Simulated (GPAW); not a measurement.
# HfTe2 (P-3m1) in GPAW: band structure with revPBE

Aim: the band structure of HfTe2 with revPBE.

Everything below comes from runs of GPAW 26.7.0. Logs are shortened: lines on timing, memory, paths and dates and some standing lists are left out, and cuts for length are marked. The log counts tension as positive stress, the text compression.

### 1 The crystal as given

Symmetry: P-3m1, No. 164, trigonal system. The conventional cell has a = 3.992 Å, b = 3.992 Å, c = 7.032 Å, α = 90.00°, β = 90.00°, γ = 120.00°. Around Hf (site symmetry -3m) lie 6 Te at 2.89 Å. Te (site symmetry 3m) has 3 Hf at 2.89 Å as nearest neighbours.

The cell is a database's computed one.

### 2 Band structure, revPBE

The input, run.py:

```python
from ase.dft.bandgap import bandgap
from ase.io import read, write
from ase.units import GPa
from gpaw import GPAW, PW

atoms = read('HfTe2.xyz')

calc = GPAW(mode=PW(600),
            xc='revPBE',
            kpts={'size': (8, 8, 4), 'gamma': True},
            occupations={'name': 'fermi-dirac', 'width': 0.05},
            nbands=24,
            convergence={'density': 1e-05, 'energy': 1e-05},
            maxiter=150,
            txt='gpaw.txt')
atoms.calc = calc
energy = atoms.get_potential_energy()
forces = atoms.get_forces()
stress = atoms.get_stress()
calc.write('gs.gpw')
write('result.traj', atoms)
print(f'Energy: {energy:.6f} eV')
print('Forces (eV/A):')
print(forces.round(4))
print('Stress (GPa):', (stress / GPa).round(3))
print('Fermi level:', round(calc.get_fermi_level(), 4), 'eV')
print(f'Gap: {bandgap(calc)[0]:.4f} eV, direct: {bandgap(calc, direct=True)[0]:.4f} eV')

path = atoms.cell.bandpath('GMKGALHA,LM,KH', npoints=80, eps=1e-4)
bs_calc = calc.fixed_density(kpts=path, symmetry='off', nbands=41,
                             convergence={'bands': 'CBM+6.0', 'eigenstates': 1e-6}, txt='bands.txt')
bs = bs_calc.band_structure()
bs.write('bs.json')
print(f'Gap on the path: {bandgap(bs_calc)[0]:.4f} eV')
```

The input, HfTe2.xyz:

```xyz
3
Lattice="3.9924001523 0.0000000000 0.0000000000 -1.9962000762 3.4575199540 0.0000000000 0.0000000000 0.0000000000 7.0323627100" Properties=species:S:1:pos:R:3 pbc="T T T"
Hf     0.0000000000      0.0000000000      0.0000000000
Te     1.9962000763      1.1525066512      5.2932548408
Te    -0.0000000002      2.3050133028      1.7391078692
```

Potentials or basis: the program's PAW data sets (release 1.2.1) made for this functional, pw.

Started as:

```sh
> OMP_NUM_THREADS=1 python run.py
```

gpaw.txt:

```text
__  _  _
 | _ |_)|_||  |
 |__||  | ||/\| - 26.7.0

Input parameters:
  mode=PW(ecut=600.0),
  convergence={'density': 1e-05, 'energy': 1e-05},
  kpts=MonkhorstPack(size=(8, 8, 4), gamma=True),
  maxiter=150,
  nbands=24,
  occupations=Occupations(name='fermi-dirac', width=0.05),
  xc=XC(name='revPBE')

Diagonalizing LCAO Hamiltonian
Converting LCAO to pw mode

             Te

         Te

       Hf

Atoms  # Å, Bohr magnetons
|   | symbol |         x |        y |        z |    initial magnetic moments |
|---|--------|-----------|----------|----------|-----------------------------|
| 0 |     Hf |  0.000000 | 0.000000 | 0.000000 | ( 0.0000,  0.0000,  0.0000) |
| 1 |     Te |  1.996200 | 1.152507 | 5.293255 | ( 0.0000,  0.0000,  0.0000) |
| 2 |     Te | -0.000000 | 2.305013 | 1.739108 | ( 0.0000,  0.0000,  0.0000) |

Unit cell  # Å
| periodic |         x |        y |        z |  lengths |     angles |
|----------|-----------|----------|----------|----------|------------|
|      yes |  3.992400 | 0.000000 | 0.000000 | 3.992400 |  90.000000 |
|      yes | -1.996200 | 3.457520 | 0.000000 | 3.992400 |  90.000000 |
|      yes |  0.000000 | 0.000000 | 7.032363 | 7.032363 | 120.000000 |

Number of symmetries: 12
Symmetry operations  # r_c * U_cc + t_c -> r_c
|    | kind |            matrix            |
|----|------|------------------------------|
|  0 |  σ   |  1, 1, 0,  0,-1, 0,  0, 0, 1 |
|  1 |  S6  |  1, 1, 0, -1, 0, 0,  0, 0,-1 |
|  2 |  E   |  1, 0, 0,  0, 1, 0,  0, 0, 1 |
|  3 |  C2  |  1, 0, 0, -1,-1, 0,  0, 0,-1 |
|  4 |  C2  |  0, 1, 0,  1, 0, 0,  0, 0,-1 |
|  5 |  C3  |  0, 1, 0, -1,-1, 0,  0, 0, 1 |
|  6 |  S6  |  0,-1, 0,  1, 1, 0,  0, 0,-1 |
|  7 |  σ   |  0,-1, 0, -1, 0, 0,  0, 0, 1 |
|  8 |  σ   | -1, 0, 0,  1, 1, 0,  0, 0, 1 |
|  9 |  i   | -1, 0, 0,  0,-1, 0,  0, 0,-1 |
| 10 |  C3  | -1,-1, 0,  1, 0, 0,  0, 0, 1 |
| 11 |  C2  | -1,-1, 0,  0, 1, 0,  0, 0,-1 |

BZ-sampling:
  Number of BZ points: 256
  Number of IBZ points: 35

  Monkhorst-Pack size: [8, 8, 4]
  Monkhorst-Pack shift: [0.0625, 0.0625, 0.125]

K-points  # in reciprocal-cell coordinates
|     |                                coordinates |     weight |
|-----|--------------------------------------------|------------|
|   0 | (  0.00000000,   0.00000000,   0.00000000) | 0.00390625 |
|   1 | (  0.00000000,   0.00000000,   0.25000000) | 0.00781250 |
|   2 | (  0.00000000,   0.00000000,   0.50000000) | 0.00390625 |
|   3 | (  0.12500000,   0.00000000,  -0.25000000) | 0.02343750 |
|   4 | (  0.12500000,   0.00000000,   0.00000000) | 0.02343750 |
|   5 | (  0.12500000,   0.00000000,   0.25000000) | 0.02343750 |
|   6 | (  0.12500000,   0.00000000,   0.50000000) | 0.02343750 |
|   7 | (  0.25000000,  -0.12500000,   0.00000000) | 0.02343750 |
|   8 | (  0.25000000,  -0.12500000,   0.25000000) | 0.04687500 |
|   9 | (  0.25000000,  -0.12500000,   0.50000000) | 0.02343750 |
| ... |                                            |            |
|  34 | (  0.50000000,   0.50000000,   0.50000000) | 0.01171875 |

Plane wave coefficients: 3258
Cutoff: 600.0 eV

Spin-components: 1 (collinear spins)
Bands:           24
Projectors:      16
Spin-degeneracy: 2
Datatype:        complex128

Parallelization:
  kpt:    1
  domain: 1
  band:   1

Density:
  Valence electrons: 24.0
  Components: 1
  Grid points: [24 24 40]
  Charge: 0.0  # |e|

Potential:
  Grid points: [24 24 40]

species:
  Hf:
    name:    Hafnium
    Z:       72.0
    valence: 12
    core:    60
    charge:  0.0  # [|e|]
    compensation charges:
      type: gauss
      rc: 0.41  # [Å]
      lmax: 2
    cutoffs:
      filter: 2.36  # [Å]
      core: 4.02  # [Å]
    projectors
    | kind |    occ | energy [eV] | rcut [Å] |
    |------|--------|-------------|----------|
    |   5s |  2.000 |     -66.818 |    1.397 |
    |   6s |  2.000 |      -5.050 |    1.397 |
    |   5p |  6.000 |     -35.584 |    1.307 |
    |   6p |  0.000 |      -1.383 |    1.307 |
    |   5d |  2.000 |      -2.651 |    1.334 |
    |    d |        |      24.560 |    1.334 |

    Using partial waves for Hf as LCAO basis

  Te:
    name:    Tellurium
    Z:       52.0
    valence: 6
    core:    46
    charge:  0.0  # [|e|]
    compensation charges:
      type: gauss
      rc: 0.36  # [Å]
      lmax: 2
    cutoffs:
      filter: 2.09  # [Å]
      core: 3.17  # [Å]
    projectors
    | kind |    occ | energy [eV] | rcut [Å] |
    |------|--------|-------------|----------|
    |   5s |  2.000 |     -15.027 |    1.180 |
    |   5p |  4.000 |      -5.913 |    1.196 |
    |    s |        |      12.185 |    1.180 |
    |    p |        |      21.299 |    1.196 |
    |    d |        |       0.000 |    1.238 |

    Using partial waves for Te as LCAO basis

Reference energy: -779489.872224  # eV

eigensolver:
  PPCG
  Converge bands: occupied
  niter=2

density mixing:
  MSR1-Mixer
  Pratt-step length: 0.05
  Maximum mixing coefficient: 0.75
  Old densities: 10
  SVD Regularization: 0.005
  Good broyden scale: 1.0
  Trust region scale: 1.0
  Backstep threshold: 4.0
  History deletion threshold: 6.0
  Fourier metric: weight=20.0, sigma=0.015

occupation numbers:
  Fermi-Dirac:
    width: 0.0500  # eV

poisson solver:
  ecut: 4800.0  # eV

xc functional:
  name: revPBE with 2 nearest neighbor stencil

convergence criteria:
- Maximum integral of absolute [dens]ity change: 1e-05 electrons / valence electron
- Maximum [total energy] change in last 3 cyles: 1e-05 eV / valence electron
- Maximum integral of absolute [eigenst]ate change: 4e-08 eV^2 / valence electron
maximum number of iterations: 150

SCF iterations
|iter     | |      energy | eigst |  dens |
|---------|-|-------------|-------|-------|
|iter:   1| |  -15.715403 | -0.25 |       |
|iter:   2| |  -15.652759 | -2.24 | -1.14 |
|iter:   3| |  -15.497146 | -1.90 | -1.18 |
|iter:   4| |  -15.500351 | -2.70 | -1.59 |
|iter:   5| |  -15.500987 | -3.65 | -1.92 |
|iter:   6| |  -15.499510 | -3.85 | -2.15 |
|iter:   7| |  -15.499534 | -5.33 | -3.10 |
|iter:   8| |  -15.499535c| -6.49 | -3.73 |
|iter:   9| |  -15.499536c| -7.62c| -4.29 |
|iter:  10| |  -15.499536c| -8.33c| -5.17c|

Converged in 10 steps
Energy contributions relative to reference atoms: (reference = -779489.872224)

Energy contributions:
  Kinetic:          26.623004
  Coulomb:         -27.701374
  Zero:             -0.128820
  External:          0.000000
  Xc:              -14.289349
  Entropy:          -0.005994
  Spinorbit:         0.000000
  ----------------------------
  Free energy:     -15.502533
  Extrapolated:    -15.499536

dipole moment: (-7.238331, -12.537156, -25.499731)  # |e|*Ang

Fermi level: 5.876
Eigenvalues  # (at kpt = [0.000, 0.000, 0.000])
| band index |      eig [eV] | occ [0-2] |
|------------|---------------|-----------|
|          0 |       -57.073 |     2.000 |
|        ... |               |           |
|          2 |       -25.846 |     2.000 |
|          3 |       -25.843 |     2.000 |
|          4 |        -6.180 |     2.000 |
|          5 |        -4.907 |     2.000 |
|          6 |         0.940 |     2.000 |
|          7 |         3.647 |     2.000 |
[... 8 lines left out ...]
|         16 |         9.842 |     0.000 |
|         17 |        10.130 |     0.000 |
|        ... |               |           |
|         23 |        16.769 |     0.000 |

No gap
No difference between direct/indirect transitions

Forces  # eV/Ang
|       x |       y |        z |
|---------|---------|----------|
| 0.00000 | 0.00000 |  0.00000 |  # Hf   0
| 0.00000 | 0.00000 | -0.27883 |  # Te   1
| 0.00000 | 0.00000 |  0.27883 |  # Te   2

Stress tensor  # eV/Ang^3
|         x |         y |         z |
|-----------|-----------|-----------|
| -0.008611 | -0.000000 |  0.000000 |
| -0.000000 | -0.008611 | -0.000000 |
|  0.000000 |  0.000000 | -0.016741 |

# Writing to gs.gpw (mode='')
```

It took 2.4 min on 1 thread of Arm Neoverse V1, shared host; peak memory 0.48 GiB.

Results:

```yaml
Free_energy: -15.5025 eV
Pressure: 1.8 GPa
Largest_force: 0.279 eV/Å
Band_gap_along_the_path: none (metal or under the smearing width)
```

Forces in eV/Å, atoms in the order of the input:
```
Hf   0.000  0.000  0.000
Te   0.000  0.000 -0.279
Te   0.000  0.000  0.279
```

Stress tensor (GPa, compression positive):
```
1.38 0.00 0.00
0.00 1.38 0.00
0.00 0.00 2.68
```

Levels at the corners of the path, in eV from the Fermi level:
```
point  band 8  band 9  band 10  band 11  band 12  band 13  band 14  band 15  band 16  band 17
    Γ   -2.23   -2.23    -0.27     0.26     0.26     0.86     0.87     0.87     3.97     3.97
    M   -3.49   -2.63    -2.36    -2.24    -1.32     0.11     2.32     2.35     3.45     4.56
    K   -3.63   -3.63    -2.38    -2.38    -2.34     1.40     2.30     2.30     3.49     3.49
    Γ   -2.23   -2.23    -0.27     0.26     0.26     0.86     0.87     0.87     3.97     3.97
    A   -2.20   -2.19    -2.19     0.13     0.13     0.86     0.86     1.33     4.28     4.28
    L   -3.93   -2.60    -2.36    -1.39    -1.10    -0.08     2.32     2.36     3.83     3.98
    H   -3.81   -3.81    -2.75    -2.04    -2.04     1.48     1.83     1.83     4.18     4.18
    A   -2.20   -2.19    -2.19     0.13     0.13     0.86     0.86     1.33     4.28     4.28
    L   -3.93   -2.60    -2.36    -1.39    -1.10    -0.08     2.32     2.36     3.83     3.98
    M   -3.49   -2.63    -2.36    -2.24    -1.32     0.11     2.32     2.35     3.45     4.56
    K   -3.63   -3.63    -2.38    -2.38    -2.34     1.40     2.30     2.30     3.49     3.49
    H   -3.81   -3.81    -2.75    -2.04    -2.04     1.48     1.83     1.83     4.18     4.18
```

Caveat: spin-orbit coupling is left out, which moves the levels of the heavy elements; this functional lacks dispersion, which binds the layers, so the pressure and a relaxed spacing across them are unreliable.
